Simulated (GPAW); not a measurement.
Write an ASE script for GPAW 26.7.0 that does the following.

* Task: single point
* Functional: PBE
* Potentials or basis: GPAW PAW data sets (gpaw-data 1.2.1)
* Cutoff: 800 eV
* Basis: pw
* k mesh: 11 × 11 × 11
* Occupations: fermi-dirac, width 0.05 eV
* Spin: collinear spin, ferromagnetic start
* Starting moments: [5.5, 0.0] μB
* Maxiter: 150

MnN:

```xyz
2
Lattice="0.0000 2.1155 2.1155 2.1155 0.0000 2.1155 2.1155 2.1155 0.0000" Properties=species:S:1:pos:R:3 pbc="T T T"
Mn    0.0000    0.0000    0.0000
N     3.1732    3.1732    3.1732
```

Measurements of this composition are mostly on another form, of space group No. 139.

One way to write it, as run:

run.py

```python
from ase import Atoms
from ase.dft.bandgap import bandgap
from ase.io import write
from ase.units import GPa
from gpaw import GPAW, PW

atoms = Atoms(['Mn', 'N'],
              cell=[[0.0, 2.11546901, 2.11546901],
                    [2.11546901, 0.0, 2.11546901],
                    [2.11546901, 2.11546901, 0.0]],
              scaled_positions=[[0.0, 0.0, 0.0],
                                [0.75, 0.75, 0.75]],
              pbc=True)
atoms.set_initial_magnetic_moments([5.5, 0.0])

calc = GPAW(mode=PW(800),
            xc='PBE',
            kpts={'size': (11, 11, 11), 'gamma': True},
            occupations={'name': 'fermi-dirac', 'width': 0.05},
            nbands=20,
            convergence={'density': 1e-05, 'energy': 1e-05},
            maxiter=150,
            txt='gpaw.txt')
atoms.calc = calc
energy = atoms.get_potential_energy()
forces = atoms.get_forces()
stress = atoms.get_stress()
calc.write('gs.gpw')
write('result.traj', atoms)
print(f'Energy: {energy:.6f} eV')
print('Forces (eV/A):')
print(forces.round(4))
print('Stress (GPa):', (stress / GPa).round(3))
print('Moments:', calc.get_magnetic_moments().round(3))
print('Fermi level:', round(calc.get_fermi_level(), 4), 'eV')
print(f'Gap: {bandgap(calc)[0]:.4f} eV, direct: {bandgap(calc, direct=True)[0]:.4f} eV')
```

Potentials or basis: GPAW PAW data sets (gpaw-data 1.2.1), pw.

The run is started by

```sh
$ OMP_NUM_THREADS=1 python run.py
```

It gave:

The pressure is 10.4 GPa. The band gap on the k mesh is none (metal or under the smearing width) and the net moment is 0.89 μB per cell. The site moments are Mn +0.91; N -0.02 μB.

Caveat: the moment fell far below its start of 5.5 μB, so a state of higher moment may lie lower in energy; a cell with one magnetic atom can't hold antiferromagnetic order, which such compounds often take.

It took 55 s on 1 thread of Arm Neoverse V1 (shared host), peak memory 0.19 GiB.
